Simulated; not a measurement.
# ZrPt₃: zone-centre modes under pressure

ZrPt₃, Pm-3m, a = 3.997 Å. The structure is a COD entry; whether it is the stable form wasn't checked. The program: PBEsol, PAW, 420 eV, Γ-centred 10×10×10 mesh on 4 atoms, Fermi-Dirac smearing 0.15 eV; no spin polarisation. Cell and atoms are relaxed at each pressure with the symmetry kept; optical modes at Γ by linear response, in cm⁻¹, matched by rank (the highest 3 distinct ones).

```
P (GPa) V (Å³/atom)     ω1     ω2     ω3
      0       15.966  116.8  141.4  177.5
      2       15.841      ?      ?      ?
      6       15.606  123.9  149.3  189.9
```

Q: Get each mode's Grüneisen parameter γ = −d ln ω/d ln V from the other rows and predict the missing frequencies.

A: ln(V/V0) = 0.0000, -0.0079, -0.0228; a line through ln(ω/ω0) of the 2 known rows gives ω1: γ = 2.588, predicted 119.2, computed 119.3; ω2: γ = 2.384, predicted 144.1, computed 144.2; ω3: γ = 2.962, predicted 181.7, computed 181.8. The worst miss is 0.1 %, or 4 % of the shift under pressure, so a constant γ serves at that level. In a metal these frequencies hang on the mesh and smearing.

Spin–orbit coupling is left out, which can shift energies with elements as heavy as these.

Time and hardware: 3 timed runs behind this (PBEsol phonon) took 3.5 to 3.6 min of wall time each, on one thread of Arm Neoverse V2. Launch command: `dft run input.yaml --threads 1 --pin off --max-ram 3072MiB --backend cpu --events-out ev --progress --plain --runs-dir out`. The hosts were shared, so the times are rough. The program was a development build.
